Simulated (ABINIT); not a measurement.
# In2Te3 (Imm2) in ABINIT: equation of state

Aim: energy against volume of In2Te3 in PBE, for its equilibrium volume and stiffness.

Program: ABINIT 10.8.3 (patched build). These are calculated values, not measurements. Logs are shortened: lines on timing, memory, paths and dates and some standing lists are left out, and cuts for length are marked. The log counts tension as positive stress, the text compression.

## (1) Starting point

Symmetry: Imm2, No. 44, orthorhombic system. Conventional cell: a = 4.474 Å, b = 13.414 Å, c = 6.449 Å, α = 90.00°, β = 90.00°, γ = 90.00°. Around Te (site symmetry m) lie 3 In at 2.86 to 2.89 Å. Te (site symmetry mm2) has 2 In at 2.76 Å as nearest neighbours. Around In (site symmetry m) lie 4 Te at 2.76 to 2.89 Å.

The cell is a database's computed one.

## (2) Equation of state, PBE

Contents of run.abi:

```
# Datasets: one volume each
ndtset 7
scalecart1 3*0.9795861087
scalecart2 3*0.9864848297
scalecart3 3*0.9932883884
scalecart4 3*1.0000000000
scalecart5 3*1.0066227096
scalecart6 3*1.0131594038
scalecart7 3*1.0196128224

# Pseudopotentials
pp_dirpath "./"
pseudos "Te.GGA_PBE-JTH.xml, In.GGA_PBE-JTH.xml"

# Structure
acell 7.7705867091 7.7705867091 7.7705867091 Angstrom
rprim
    -0.2878922254     0.8630988040     0.4149439976
     0.2878922254    -0.8630988040     0.4149439976
     0.2878922254     0.8630988040    -0.4149439976
ntypat 2
znucl 52 49
natom 5
typat 1 1 1 2 2
xred
     0.3709840000     0.0234335000     0.3475505000
     0.9731835000     0.9731835000     0.0000000000
     0.6758830000     0.0234335000     0.6524495000
     0.0787470000     0.2400540000     0.8386930000
     0.4013610000     0.2400540000     0.1613070000
chkprim 0
chksymtnons 0
tolsym 1.0e-6

# Plane-wave basis
ecut 22.0
pawecutdg 44.0
pawxcdev 0

# k points
kptopt 1
ngkpt 7 7 7
nshiftk 1
shiftk 0.0 0.0 0.0

# Exchange and correlation
ixc 11

# Bands and occupations
nband 27
occopt 3
tsmear 0.05 eV

# SCF cycle
nstep 100
tolvrs 1.0e-9

# Output
iomode 3
prtwf 0
prtden 0
prteig 0
prtebands 0
enunit 1
```

Potentials or basis: JTH PAW PBE v2.0.

On the command line:

```
$ mpirun --bind-to none -np 4 abinit run.abi > log 2>&1
```

run.abo:

```text
.Version 10.8.3 of ABINIT
 DATASET    1 : space group Im m 2 (# 44); Bravais oI (body-center ortho.)
================================================================================
 Values of the parameters that define the memory need for DATASET  1.
     intxc =       0    ionmov =       0      iscf =      17    lmnmax =      18
     lnmax =       6     mgfft =      64  mpssoang =       3    mqgrid =    3213
     natom =       5  nloc_mem =       2    nspden =       1   nspinor =       1
    nsppol =       1      nsym =       4    n1xccc =       1    ntypat =       2
    occopt =       3   xclevel =       2
       mpw =        6092          nfft =      262144          nkpt =          64
Pmy_natom=         2
 PAW method is used; the additional fine FFT grid is defined by:
   mgfftf=        90    nfftf =    729000
================================================================================
================================================================================
[... 77 lines left out ...]
================================================================================
 Values of the parameters that define the memory need for DATASET  7.
     intxc =       0    ionmov =       0      iscf =      17    lmnmax =      18
     lnmax =       6     mgfft =      64  mpssoang =       3    mqgrid =    3344
     natom =       5  nloc_mem =       2    nspden =       1   nspinor =       1
    nsppol =       1      nsym =       4    n1xccc =       1    ntypat =       2
    occopt =       3   xclevel =       2
       mpw =        6846          nfft =      262144          nkpt =          64
Pmy_natom=         2
 PAW method is used; the additional fine FFT grid is defined by:
   mgfftf=        90    nfftf =    729000
================================================================================
================================================================================

--------------------------------------------------------------------------------
------------- Echo of variables that govern the present computation ------------
--------------------------------------------------------------------------------
 -outvars: echo values of preprocessed input variables --------
            acell      1.4684280718E+01  1.4684280718E+01  1.4684280718E+01 Bohr
              amu      1.27600000E+02  1.14820000E+02
          chkprim           0
      chksymtnons           0
             ecut      2.20000000E+01 Hartree
           enunit           1
                       outvar_i_n : Printing only first  50 k-points.
              ixc          11
           jdtset        1    2    3    4    5    6    7
                       outvar_i_n : Printing only first  50 k-points.
         kptrlatt        7    0    0      0    7    0      0    0    7
          kptrlen1     5.79766702E+01
          kptrlen2     5.83849700E+01
          kptrlen3     5.87876377E+01
          kptrlen4     5.91848636E+01
          kptrlen5     5.95768277E+01
          kptrlen6     5.99637011E+01
          kptrlen7     6.03456458E+01
            natom           5
            nband          27
           ndtset           7
            ngfft          64      64      64
          ngfftdg          90      90      90
             nkpt          64
            nstep         100
             nsym           4
           ntypat           2
                       prtocc : prtvol=0, do not print more k-points.
           occopt           3
        pawecutdg      4.40000000E+01 Hartree
         pawxcdev           0
           prtden           0
        prtebands           0
           prteig           0
            prtwf           0
            rprim1    -2.8201522480E-01  8.4547959883E-01  4.0647337594E-01
                       2.8201522480E-01 -8.4547959883E-01  4.0647337594E-01
                       2.8201522480E-01  8.4547959883E-01 -4.0647337594E-01
            rprim2    -2.8400131295E-01  8.5143387668E-01  4.0933595881E-01
                       2.8400131295E-01 -8.5143387668E-01  4.0933595881E-01
                       2.8400131295E-01  8.5143387668E-01 -4.0933595881E-01
            rprim3    -2.8596000460E-01  8.5730602006E-01  4.1215905465E-01
                       2.8596000460E-01 -8.5730602006E-01  4.1215905465E-01
                       2.8596000460E-01  8.5730602006E-01 -4.1215905465E-01
            rprim4    -2.8789222540E-01  8.6309880400E-01  4.1494399760E-01
                       2.8789222540E-01 -8.6309880400E-01  4.1494399760E-01
                       2.8789222540E-01  8.6309880400E-01 -4.1494399760E-01
            rprim5    -2.8979885200E-01  8.6881485673E-01  4.1769205120E-01
                       2.8979885200E-01 -8.6881485673E-01  4.1769205120E-01
                       2.8979885200E-01  8.6881485673E-01 -4.1769205120E-01
            rprim6    -2.9168071544E-01  8.7445666968E-01  4.2040441322E-01
                       2.9168071544E-01 -8.7445666968E-01  4.2040441322E-01
                       2.9168071544E-01  8.7445666968E-01 -4.2040441322E-01
            rprim7    -2.9353860449E-01  8.8002660756E-01  4.2308222053E-01
                       2.9353860449E-01 -8.8002660756E-01  4.2308222053E-01
                       2.9353860449E-01  8.8002660756E-01 -4.2308222053E-01
          spgroup          44
           tolsym      1.00000000E-06
           tolvrs      1.00000000E-09
           tsmear      1.83746611E-03 Hartree
            typat      1  1  1  2  2
           useylm           1
                       outvars : Printing only first  50 k-points.
           xangst1     4.0730042399E-17  4.5667249679E+00  1.4803113543E-01
                       2.4729912782E-16 -5.2712019317E-17  6.1476714312E+00
                      -4.0730042399E-17  8.5730200991E+00  1.4803113543E-01
                       2.1914237576E+00  4.4503396760E+00 -1.6420979166E+00
                       5.4447289010E-18  2.1195328575E+00  1.5164386960E+00
           xangst2    -4.5724673310E-17  4.5988860624E+00  1.4907364256E-01
                      -4.2735695844E-16  8.6255291860E-16  6.1909663183E+00
                      -8.1784708260E-17  8.6333954691E+00  1.4907364256E-01
                       2.2068568277E+00  4.4816811288E+00 -1.6536623675E+00
                      -1.7587673808E-17  2.1344596370E+00  1.5271181936E+00
           xangst3     5.3862932838E-17  4.6306035206E+00  1.5010176914E-01
                       3.3126795485E-16  8.2054932578E-16  6.2336639873E+00
                      -4.2164716120E-17  8.6929380096E+00  1.5010176914E-01
                       2.2220770111E+00  4.5125902515E+00 -1.6650672960E+00
                      -1.4023737899E-17  2.1491805136E+00  1.5376503761E+00
           xangst4     4.9415581891E-17  4.6618923312E+00  1.5111600104E-01
                      -3.4538550340E-16  5.8146588049E-16  6.2757846162E+00
[... 38 lines left out ...]
            xcart5     1.2943726046E-16  8.8680438175E+00  2.8745908819E-01
                       5.4729823864E-16  1.0245234002E-15  1.1938056268E+01
                       6.4242512367E-17  1.6647798679E+01  2.8745908819E-01
                       4.2554876945E+00  8.6420372426E+00 -3.1887613946E+00
                      -1.0781405211E-16  4.1158840055E+00  2.9447459388E+00
            xcart6    -3.1518281058E-17  8.9256301306E+00  2.8932575794E-01
                       4.5293674626E-16 -1.9039087723E-16  1.2015578285E+01
                       7.8667483196E-17  1.6755904296E+01  2.8932575794E-01
                       4.2831215056E+00  8.6981559395E+00 -3.2094682174E+00
                      -4.0983854719E-16  4.1426112737E+00  2.9638682013E+00
            xcart7    -3.5543818609E-17  8.9824828108E+00  2.9116864684E-01
                       6.9864151657E-16 -4.0765102421E-16  1.2092112694E+01
                       3.5543818609E-17  1.6862632678E+01  2.9116864684E-01
                       4.3104032698E+00  8.7535597003E+00 -3.2299112413E+00
                       1.5998062280E-17  4.1689980442E+00  2.9827468517E+00
             xred      3.7098400000E-01  2.3433500000E-02  3.4755050000E-01
                       9.7318350000E-01  9.7318350000E-01  3.5293027720E-17
                       6.7588300000E-01  2.3433500000E-02  6.5244950000E-01
                       7.8747000000E-02  2.4005400000E-01  8.3869300000E-01
                       4.0136100000E-01  2.4005400000E-01  1.6130700000E-01
            znucl       52.00000   49.00000

================================================================================

 chkinp: Checking input parameters for consistency, jdtset=   1.

 chkinp: Checking input parameters for consistency, jdtset=   2.
[... 52 lines left out ...]
- pspini: atom type   2  psp file is ./In.GGA_PBE-JTH.xml
 Pseudopotential format is: paw10
 basis_size (lnmax)=  6 (lmn_size= 18), orbitals=   0   0   1   1   2   2
 Spheres core radius: rc_sph= 2.50644782
 Shapefunction is BESSEL type: shapef(r,l)=aa(1,l)*jl(q(1,l)*r)+aa(2,l)*jl(q(2,l)*r)
 Radius for shape functions =  1.40569481
 Compensation charge density is not taken into account in XC energy/potential

   1.67986685E+04                                ecore*ucvol(ha*bohr**3)
--------------------------------------------------------------------------------

================================================================================

--- !BeginCycle
iteration_state: {dtset: 1, }
solver: {iscf: 17, nstep: 100, nline: 4, wfoptalg: 10, }
tolerances: {tolvrs: 1.00E-09, }
...
[... 1512 lines left out ...]
-Cartesian components of stress tensor (GPa)         [Pressure= -1.7181E+00 GPa]
- sigma(1 1)=  1.55049566E+00  sigma(3 2)=  0.00000000E+00
- sigma(2 2)=  1.82418846E+00  sigma(3 1)=  0.00000000E+00
- sigma(3 3)=  1.77967559E+00  sigma(2 1)=  0.00000000E+00

== END DATASET(S) ==============================================================
================================================================================

 -outvars: echo values of variables after computation  --------
            acell      1.4684280718E+01  1.4684280718E+01  1.4684280718E+01 Bohr
           etotal1    -1.4109488056E+02
           etotal2    -1.4109667543E+02
           etotal3    -1.4109770514E+02
           etotal4    -1.4109805396E+02
           etotal5    -1.4109779580E+02
           etotal6    -1.4109699706E+02
           etotal7    -1.4109571821E+02
            fcart1    -1.8474944295E-18  5.8883450293E-03  4.5676576545E-03
                      -3.1200771008E-19 -2.9446443473E-19 -1.0811434752E-02
                       2.5406067750E-18 -5.8883450293E-03  4.5676576545E-03
                      -2.8727884094E-19 -1.0871223220E-03  8.3805972173E-04
                      -9.3825794486E-20  1.0871223220E-03  8.3805972173E-04
            fcart2    -2.2031472234E-20  4.0545909768E-03  3.2058206119E-03
                       5.6179790673E-21 -3.0235946523E-19 -7.4545830822E-03
                       7.2792408501E-20 -4.0545909768E-03  3.2058206119E-03
                       1.1509786296E-20 -6.0895453097E-04  5.2147092922E-04
                      -6.7888701631E-20  6.0895453097E-04  5.2147092922E-04
[... 80 lines left out ...]
           xangst5     6.8495248430E-17  4.6927666903E+00  1.5211679844E-01
                       2.8961775526E-16  5.4215443503E-16  6.3173473152E+00
                       3.3995673493E-17  8.8096356665E+00  1.5211679844E-01
                       2.2519071077E+00  4.5731691614E+00 -1.6874198599E+00
                      -5.7052739352E-17  2.1780320170E+00  1.5582924417E+00
           xangst6    -1.6678756052E-17  4.7232400549E+00  1.5310459752E-01
                       2.3968380394E-16 -1.0075051333E-16  6.3583702001E+00
                       4.1629039318E-17  8.8668426953E+00  1.5310459752E-01
                       2.2665302907E+00  4.6028658969E+00 -1.6983774386E+00
                      -2.1687721917E-16  2.1921754782E+00  1.5684115072E+00
           xangst7    -1.8808978784E-17  4.7533251976E+00  1.5407981233E-01
                       3.6970516891E-16 -2.1571963187E-16  6.3988704653E+00
                       1.8808978784E-17  8.9233209231E+00  1.5407981233E-01
                       2.2809671786E+00  4.6321843045E+00 -1.7091954210E+00
                       8.4658099712E-18  2.2061387558E+00  1.5784016587E+00
             xred      3.7098400000E-01  2.3433500000E-02  3.4755050000E-01
                       9.7318350000E-01  9.7318350000E-01  3.5293027720E-17
                       6.7588300000E-01  2.3433500000E-02  6.5244950000E-01
                       7.8747000000E-02  2.4005400000E-01  8.3869300000E-01
                       4.0136100000E-01  2.4005400000E-01  1.6130700000E-01
 Calculation completed.
```

Wall time 20 min (4 MPI ranks of Arm Neoverse V2, shared host); peak memory 1.5 GiB.

Results:

* Equilibrium volume: 38.74 Å³/atom
* Bulk modulus at fixed shape and positions: 34 GPa
* Pressure derivative of the bulk modulus: 4.8

Energy against volume, from the lowest point:
| volume (Å³/atom) | energy (meV/atom) |
| --- | --- |
| 36.380 | 17.27 |
| 37.154 | 7.50 |
| 37.928 | 1.90 |
| 38.702 | 0.00 |
| 39.476 | 1.40 |
| 40.250 | 5.75 |
| 41.024 | 12.71 |

Caveat: pressures at fixed basis lie under the slope of the energies; the cell was scaled at fixed shape and fractional positions, which overstates the stiffness of a crystal with free parameters, most of all of layers and chains. The run has no spin-orbit coupling, so splittings on Te are missing.
